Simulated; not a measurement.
**YHg: frozen-core PAW against all-electron methods**

```yaml
crystal:
  lattice:
    - [3.68200, 0.00000, 0.00000]
    - [0.00000, 3.68200, 0.00000]
    - [0.00000, 0.00000, 3.68200]
  atoms:
    - { symbol: Y, position: [0.50000, 0.50000, 0.50000] }
    - { symbol: Hg, position: [0.00000, 0.00000, 0.00000] }
```

Atom numbers follow the list: Y1, Hg2.

The cell is COD entry 1523310, as deposited and not checked against the literature; nothing was relaxed.

Spin polarisation is left out, and whether a magnetic state lies lower isn't shown here.

Spin–orbit coupling is left out, though it moves levels of the heavy atoms by tenths of an eV or more.

Methods: DFT, PBEsol, PAW with the program's default frozen-core files, scalar-relativistic; DFT, PBEsol, all-electron LAPW, scalar-relativistic.

For PAW: a Γ-centred 11×11×11 k mesh, Fermi–Dirac smearing of 0.08 eV, cutoff 420 eV, no spin polarisation; the PAW files were made with PBE, and the program remakes their frozen cores for this functional. LAPW targets a basis error of 0.25 meV/atom. The runs share mesh, smearing and spin set-up. Plane-wave (PAW) pressures include the program's estimate of the Pulay term.

Stress and pressure are positive in compression.

Levels count from the Fermi level.

PAW results:

```json
{"quantity": "pressure (GPa)", "PAW": "-1.00"}
{"quantity": "highest filled level at R (eV)", "PAW": "-1.914"}
{"quantity": "lowest empty level at R (eV)", "PAW": "4.927"}
{"quantity": "highest filled level at Γ (eV)", "PAW": "-7.165"}
{"quantity": "lowest empty level at Γ (eV)", "PAW": "0.270"}
{"quantity": "highest filled level at M (eV)", "PAW": "-0.549"}
{"quantity": "lowest empty level at M (eV)", "PAW": "0.532"}
```

Task: What does full-potential LAPW give for the same quantities?

Result: 
| quantity | LAPW |
| --- | --- |
| pressure (GPa) | -1.00 |
| highest filled level at R (eV) | -1.915 |
| lowest empty level at R (eV) | 4.927 |
| highest filled level at Γ (eV) | -7.165 |
| lowest empty level at Γ (eV) | 0.270 |
| highest filled level at M (eV) | -0.549 |
| lowest empty level at M (eV) | 0.532 |

Of two timed runs behind this (inputs of 2 atoms), the shorter needed 6.5 s of wall time and the longer 29 s, on one thread of Arm Neoverse V1. Launch command: `dft run input.yaml --threads 1 --pin off --max-ram 2048MiB --backend cpu --events-out ev --progress --plain --runs-dir out`. The hosts were shared, and the program was a development build.
